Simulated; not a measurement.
# HfZrC2 (P4/mmm): how the settings move a single-point run

How sensitive is a single-point run of HfZrC2 (P4/mmm) to its settings? A reference run comes first, then three runs with altered input.

Program: an electronic-structure code. Level of theory: reference: DFT PBE, scalar-relativistic, plane waves, PAW. These are calculated values, not measurements.

2 further runs of the same task are left out: 1 for a known fault of the program, 1 set aside as unsound or not needed. Runs told in other sessions of the task aren't counted.

### 1 The structure to begin with

The structure is tetragonal, space group P4/mmm (No. 123). The conventional cell has a = 3.306 Å, b = 3.306 Å, c = 4.668 Å, α = 90.00°, β = 90.00°, γ = 90.00°. C (site symmetry 4/mmm) is surrounded by 2 Hf at 2.33 Å and 4 Zr at 2.34 Å. C (site symmetry 4/mmm) has 2 Zr at 2.33 Å and 4 Hf at 2.34 Å in its first shell of neighbours. Hf (site symmetry 4/mmm) is surrounded by 6 C at 2.33 to 2.34 Å. Zr (site symmetry 4/mmm) is surrounded by 6 C at 2.33 to 2.34 Å.

As a file:

```
C Hf Zr
1.0
     3.30630    0.00000    0.00000
     0.00000    3.30630    0.00000
     0.00000    0.00000    4.66789
C Hf Zr
2 1 1
Direct
  0.00000 0.00000 0.50000
  0.50000 0.50000 0.00000
  0.00000 0.00000 0.00000
  0.50000 0.50000 0.50000
```

### 2 Reference

The input, input.yaml:

```yaml
crystal:
  lattice:
    - [3.306298817, 0.0, 0.0]
    - [0.0, 3.306298817, 0.0]
    - [0.0, 0.0, 4.6678935017]
  atoms:
    - { symbol: C, position: [0.0, 0.0, 0.5] }
    - { symbol: C, position: [0.5, 0.5, 0.0] }
    - { symbol: Hf, position: [0.0, 0.0, 0.0] }
    - { symbol: Zr, position: [0.5, 0.5, 0.5] }
basis:
  ecutwfc: 420
  ecutrho_ratio: 4
kpoints:
  mp_grid: { grid: [8, 8, 6] }
hamiltonian:
  xc: pbe
scf:
  occupations: { method: gaussian, width: 0.05 }
output:
  forces: true
  stress: true
  eigenvalues: true
```

Command:

```console
$ dft run input.yaml --threads 4 --pin off --max-ram 8192MiB --backend cpu --events-out ev --progress --plain --runs-dir out
```

### 3 Changing settings: dispersion d4, occupations.method methfessel_paxton, occupations.width 0.005

Changes to input.yaml since step 2:

```diff
@@ -17,4 +17,5 @@
   xc: pbe
+  dispersion: d4
 scf:
-  occupations: { method: gaussian, width: 0.05 }
+  occupations: { method: methfessel_paxton, width: 0.005 }
 output:
@@ -22,2 +23 @@
   stress: true
-  eigenvalues: true
```

### 4 Variant: hubbard.sites [{species: Hf, l: d, u_eff: 2.0}], hubbard.double_counting amf, occupations.method tetrahedron_uncorrected, width left out

Changes to input.yaml since step 2:

```diff
@@ -17,4 +17,5 @@
   xc: pbe
+  hubbard: { sites: [{ species: Hf, l: d, u_eff: 2.0 }], double_counting: amf }
 scf:
-  occupations: { method: gaussian, width: 0.05 }
+  occupations: { method: tetrahedron_uncorrected }
 output:
@@ -22,2 +23 @@
   stress: true
-  eigenvalues: true
```

### 5 Changing settings: pseudopotentials.kind paw, pseudopotentials.source jth

Changes to input.yaml since step 2:

```diff
@@ -17,2 +17,3 @@
   xc: pbe
+  pseudopotentials: { kind: paw, source: jth }
 scf:
@@ -22,2 +23 @@
   stress: true
-  eigenvalues: true
```

**Question.** What will these runs give? Wanted: for each run, ending; energy change; pressure; gap; force.

The runs gave:

| run | ending | energy change | pressure (GPa) | gap (eV) | force (eV/Å) | cycles | time |
| --- | --- | --- | --- | --- | --- | --- | --- |
| reference | converged | 0 | 1.0 | 0.00 | 0.00 | 7 | 1.3 s |
| 1: dispersion d4, occupations.method methfessel_paxton, occupations.width 0.005 | converged | -249.1 meV/atom (σ→0) (dispersion and other settings together) | -2.5 | 0.00 | 0.00 | 5 | 1.2 s |
| 2: hubbard.sites [{species: Hf, l: d, u_eff: 2.0}], hubbard.double_counting amf, occupations.method tetrahedron_uncorrected, width left out | converged | -1.7 meV/atom (σ→0) (Hubbard term changed: no physical gain or loss) | 1.0 | 0.00 | 0.00 | 9 | 2.5 s |
| 3: pseudopotentials.kind paw, pseudopotentials.source jth | converged | not comparable | 0.9 | 0.00 | 0.00 | 10 | 1 s |

Residual by cycle in the longest SCF loop of each run; runs are numbered as in the table. The quantity is the density residual dr2, in eV.

| cycle | reference | run 1 | run 2 | run 3 |
| --- | --- | --- | --- | --- |
| 1 | 0.00384 | 0.00381 | 5.89 | 10.3 |
| 2 | 8.9e-4 | 6.8e-5 | 0.467 | 0.249 |
| 3 | 1.2e-4 | 1.1e-5 | 0.0596 | 0.0289 |
| 4 | 6.2e-6 | 7.6e-7 | 0.0116 | 0.0054 |
| 5 | 2.0e-6 | 2.8e-8 | 7.6e-4 | 1.4e-4 |
| 6 | 1.1e-7 | - | 4.4e-5 | 6.4e-6 |
| 7 | 1.9e-8 | - | 6.9e-6 | 5.9e-5 |
| 8 | - | - | 9.4e-7 | 4.5e-6 |
| 9 | - | - | 1.3e-8 | 1.6e-7 |
| 10 | - | - | - | 5.6e-9 |

**Reading.** Run 3 ran under the cutoff that the potentials recommend, as the log warns, so basis error is mixed into its values, and swamps them where the cutoff is far short. A changed U is a change of model: its shifts are not errors of convergence. Of the variants the dearest is «hubbard.sites [{species: Hf, l: d, u_eff: 2.0}], hubbard.double_counting amf, occupations.method tetrahedron_uncorrected, width left out» (2.5 s), the cheapest «pseudopotentials.kind paw, pseudopotentials.source jth» (1 s), on a shared host.

Time and hardware: 4 timed runs behind this (inputs of 4 atoms) took 1 to 2.5 s of wall time each, on 4 threads of Arm Neoverse V1. Of these: PBE single point, 1.3 s. The machines were shared with other jobs. The program was a development build.
